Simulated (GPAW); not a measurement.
The system is SrNbO3.

```xyz
5
Lattice="4.0697 0.0000 0.0000 0.0000 4.0697 0.0000 0.0000 0.0000 4.0697" Properties=species:S:1:pos:R:3 pbc="T T T"
Nb    0.0000    0.0000    0.0000
Sr    2.0348    2.0348    2.0348
O     2.0348    0.0000    0.0000
O     0.0000    0.0000    2.0348
O     0.0000    2.0348    0.0000
```

The cell comes from a database or a generator and needn't be the stable form of this composition.

- Program: GPAW 26.7.0
- Task: relaxation of cell and atoms
- Functional: PBEsol
- Potentials or basis: PAW data sets generated in the run's folder for this functional
- Cutoff: 800 eV
- Basis: pw
- k mesh: 6 × 6 × 6
- Occupations: fermi-dirac, width 0.05 eV
- Spin: no spin polarisation

At the start: pressure -7.5 GPa; volume 13.48 Å³/atom.

Q: Where does the relaxation end?

A: Over 4 steps the energy falls by 13.7 meV/atom and the volume is 12.90 Å³/atom (-4.3 %); space group Pm-3m (No. 221, to 0.05 Å).

The path:
| step | energy change (eV) | largest force (eV/Å) | pressure (GPa) | volume (Å³) |
| --- | --- | --- | --- | --- |
| 1 | 0.0000 | 0.0000 | -7.49 | 67.40 |
| 2 | -0.0158 | 0.0000 | -6.65 | 67.04 |
| 3 | -0.0683 | 0.0000 | 0.40 | 64.38 |
| 4 | -0.0683 | 0.0000 | -0.02 | 64.52 |

Final structure:
```
CELL_PARAMETERS angstrom
4.01077 0.00000 0.00000
0.00000 4.01077 0.00000
0.00000 0.00000 4.01077
ATOMIC_POSITIONS crystal
Nb 0.00000 0.00000 0.00000
Sr 0.50000 0.50000 0.50000
O 0.50000 0.00000 0.00000
O 0.00000 0.00000 0.50000
O 0.00000 0.50000 0.00000
```

Caveat: the real-space grid changes only in steps as the cell moves; an odd number of electrons without spin polarisation forces a metal; a magnetic or distorted state may lie lower.

The PBEsol cell relaxation behind this (5 atoms in its input) took 2.4 min (wall time) on one thread of Arm Neoverse V2. The host was shared with other jobs.
